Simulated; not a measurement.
# Calculated quadrupolar parameters for Lu2CdSe4

The cell is a computed structure from the Materials Project (it need not be an observed phase).

```yaml
crystal:
  lattice:
    - [0.00000, 5.77055, 5.77055]
    - [5.77055, 0.00000, 5.77055]
    - [5.77055, 5.77055, 0.00000]
  atoms:
    - { symbol: Lu, position: [0.12500, 0.62500, 0.62500] }
    - { symbol: Lu, position: [0.62500, 0.12500, 0.62500] }
    - { symbol: Lu, position: [0.62500, 0.62500, 0.12500] }
    - { symbol: Lu, position: [0.62500, 0.62500, 0.62500] }
    - { symbol: Cd, position: [0.25000, 0.25000, 0.25000] }
    - { symbol: Cd, position: [0.00000, 0.00000, 0.00000] }
    - { symbol: Se, position: [0.85094, 0.38302, 0.38302] }
    - { symbol: Se, position: [0.38302, 0.85094, 0.38302] }
    - { symbol: Se, position: [0.38302, 0.38302, 0.85094] }
    - { symbol: Se, position: [0.38302, 0.38302, 0.38302] }
    - { symbol: Se, position: [0.39906, 0.86698, 0.86698] }
    - { symbol: Se, position: [0.86698, 0.39906, 0.86698] }
    - { symbol: Se, position: [0.86698, 0.86698, 0.39906] }
    - { symbol: Se, position: [0.86698, 0.86698, 0.86698] }
```

Atom numbers follow the list; atoms alike are taken as one site, whose name carries the number of the first.

Level of theory: DFT, PBE, plane waves and PAW, scalar-relativistic, 420 eV cutoff, Γ-centred 4×4×4 k-points, Fermi–Dirac smearing 0.02 eV.

Conventions: |V_zz| ≥ |V_yy| ≥ |V_xx|, η = (V_xx − V_yy)/V_zz, C_Q = eQV_zz/h. ν_Q = 3|C_Q|/[2I(2I − 1)].

¹⁷⁵Lu: I = 7/2, Q = 3490 mb. Nuclear quadrupole moments: year-2017 set (Pyykkö).

| site | atoms (order as listed) | first shell | C_Q (MHz) | η | ν_Q (MHz) |
| --- | --- | --- | --- | --- | --- |
| Lu | 1, 2, 3, 4 | 6 Se at 2.80 Å | 14.5 | 0.00 | 1.04 |

An axis of threefold or higher order runs through Lu, so V_zz lies along it and η is zero.

Cd, Se have no stable isotope with a ground-state quadrupole moment in the table, so these sites are left out.

Without spin–orbit coupling the gradients at and beside Lu can be off by some per cent, at some sites by more. With a gap of 0.6 eV on this mesh, small gradients can still move by 0.1 × 10²¹ V/m² or more as the k-mesh gets denser.

Run time: the run behind this (14 atoms in its input) took 1.9 min (wall time) on one thread of Arm Neoverse N1. Launch command: `dft run input.yaml --threads 1 --pin off --max-ram 2560MiB --backend cpu --events-out ev --progress --plain --runs-dir out`. The host was shared, and the program was a development build.
